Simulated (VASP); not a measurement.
Set up this calculation in VASP 6.6.1, as the native input.

```yaml
Task: relaxation of cell and atoms
Functional: PBEsol
Potentials_or_basis: VASP PAW PBE potentials, release 64 (Mn_pv, Ca_sv, P)
Cutoff: 600 eV
k_mesh: 6 × 6 × 3
Occupations: fermi-dirac, width 0.05 eV
Spin: collinear spin, ferromagnetic start
Starting_moments: "[4.0, 4.0, 0.0, 0.0, 0.0] μB"
Further_INCAR_settings: ALGO = Normal; EDIFF = 1e-06; IBRION = 2; EDIFFG = -0.01; NSW = 40; ISIF = 3
```

The structure of CaMn2P2 lies in POSCAR:

```
CaMn2P2
1.0
    3.7945547274      0.0000000000      0.0000000000
   -1.8972773637      3.2861807900      0.0000000000
    0.0000000000      0.0000000000      6.7817440000
Mn Ca P
2 1 2
Direct
    0.6666666667      0.3333333333      0.3833500000
    0.3333333333      0.6666666667      0.6166500000
    0.0000000000      0.0000000000      0.0000000000
    0.3333333333      0.6666666667      0.2819950000
    0.6666666667      0.3333333333      0.7180050000
```

The cell is a database's computed one.

One way to write it, as run:

INCAR

```
SYSTEM = CaMn2P2
  PREC = Accurate
  ENCUT = 600
  EDIFF = 1E-6
  ISMEAR = -1
  SIGMA = 0.05
  LREAL = .FALSE.
  LASPH = .TRUE.
  NELM = 100
  ALGO = Normal
  ISIF = 3
  LWAVE = .FALSE.
  LCHARG = .FALSE.
  ISPIN = 2
  MAGMOM = 4 4 0 0 0
  LORBIT = 11
  LMAXMIX = 4
  GGA = PS
  IBRION = 2
  NSW = 40
  EDIFFG = -0.01
  PSTRESS = 0
```

KPOINTS

```
Automatic mesh
0
G
  6 6 3
  0 0 0
```

Potentials or basis: VASP PAW PBE potentials, release 64 (Mn_pv, Ca_sv, P).

Command:

```sh
$ cat potpaw_PBE.64/Mn_pv/POTCAR potpaw_PBE.64/Ca_sv/POTCAR potpaw_PBE.64/P/POTCAR > POTCAR
$ mpirun -np 1 vasp_std > vasp.out
```

It gave:

* Relaxed volume: 16.14 Å³/atom
* Relaxed cell: a = 3.730 Å, b = 3.730 Å, c = 6.694 Å, α = 90.00°, β = 90.00°, γ = 120.00°
* Space group after relaxing (to 0.05 Å): P-3m1 (No. 164)
* Energy gained by relaxing: 12.7 meV/atom
* Ionic steps: 13
* Pressure after relaxing: 0.0 GPa
* Largest force after relaxing: 0.006 eV/Å
* Band gap on the k mesh: none (metal or under the smearing width)
* Net moment: 3.38 μB per cell
* Site moments: Mn +1.73; Ca -0.01; P -0.08 μB
* Valence electrons inside the program's atomic spheres: Mn 11.94; Ca 8.23; P 2.56

Caveat: the PAW data sets were made with another functional, which shifts forces and pressure a little; only a ferromagnetic start was run, and an antiferromagnetic order may lie lower in energy.

Wall time 10 min on 1 thread of Intel(R) Xeon(R) Platinum 8375C CPU @ 2.90GHz (Ice Lake), with other jobs on the host, peak memory 0.31 GiB.
